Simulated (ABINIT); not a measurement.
A run of ABINIT 10.8.3 (patched build) is set up as follows.

run.py

```python
import json, os
import numpy as np
from ase.units import GPa
from ase.calculators.abinit import Abinit, AbinitProfile
from ase.io import read

atoms = read('SnS.cif')

profile = AbinitProfile(command='abinit', pp_paths=[os.path.abspath('pseudos')])
params = dict(
    pps='pawxml', xc='PBE',
    chksymtnons=0,
    tolsym=1e-06,
    ecut=598.6505,
    pawecutdg=1197.301,
    kptopt=1,
    ngkpt=[7, 7, 7],
    nshiftk=1,
    shiftk=[0.0, 0.0, 0.0],
    ixc=11,
    nband=24,
    occopt=3,
    tsmear=0.05,
    nstep=100,
    tolvrs=1e-09,
    prtwf=0,
    prtden=0,
)

atoms.calc = Abinit(profile=profile, directory='run', **params)
energy = atoms.get_potential_energy()
forces = atoms.get_forces()
stress = atoms.get_stress()
print(f'energy {energy:.6f} eV')
print('forces (eV/A)')
print(np.round(forces, 5))
print('stress (GPa, Voigt, tension positive)', np.round(stress / GPa, 4))
json.dump(dict(energy=energy, forces=forces.tolist(), stress=stress.tolist(), cell=atoms.cell.tolist(), frac=atoms.get_scaled_positions(wrap=False).tolist()), open('results.json', 'w'))
```

File SnS.cif:

```cif
data_SnS
_cell_length_a 6.10320211
_cell_length_b 6.10320211
_cell_length_c 4.17700000
_cell_angle_alpha 90.00000000
_cell_angle_beta 90.00000000
_cell_angle_gamma 140.26798742
_space_group_name_H-M_alt 'P1'
_space_group_name_Hall 'P 1'
_space_group_IT_number 1
loop_
_space_group_symop_operation_xyz
'x,y,z'
loop_
_atom_site_label
_atom_site_type_symbol
_atom_site_symmetry_multiplicity
_atom_site_Wyckoff_symbol
_atom_site_fract_x
_atom_site_fract_y
_atom_site_fract_z
_atom_site_occupancy
Sn1 Sn 1 a 0.1200000000 0.8800000000 0.7500000000 1
Sn2 Sn 1 a 0.8800000000 0.1200000000 0.2500000000 1
S1 S 1 a 0.3490000000 0.6510000000 0.7500000000 1
S2 S 1 a 0.6510000000 0.3490000000 0.2500000000 1
```

Potentials or basis: JTH PAW PBE v2.0.

The run is started by

```sh
$ python run.py
```

Task: Estimate the band gap on the k mesh.

Result: 0.84 eV, indirect (least direct gap 0.98 eV).

Task: What does it give for the pressure?

Result: -1.3 GPa.

Task: Predict the largest force.

Result: 0.414 eV/Å.

Forces on the atoms (eV/Å):
```
Sn   0.389 -0.141  0.000
Sn  -0.389  0.141  0.000
S   -0.036  0.013  0.000
S    0.036 -0.013  0.000
```

Caveat: spin-orbit coupling is left out, which moves the levels of the heavy elements; an odd mesh through Γ misses points on the zone boundary, where band edges often lie; the cell was measured hot, at 905 K.

Timing: the PBE single point behind this (4 atoms in its input) took 3.9 min of wall time on one thread of Arm Neoverse V1. The host was shared, so the time is rough.
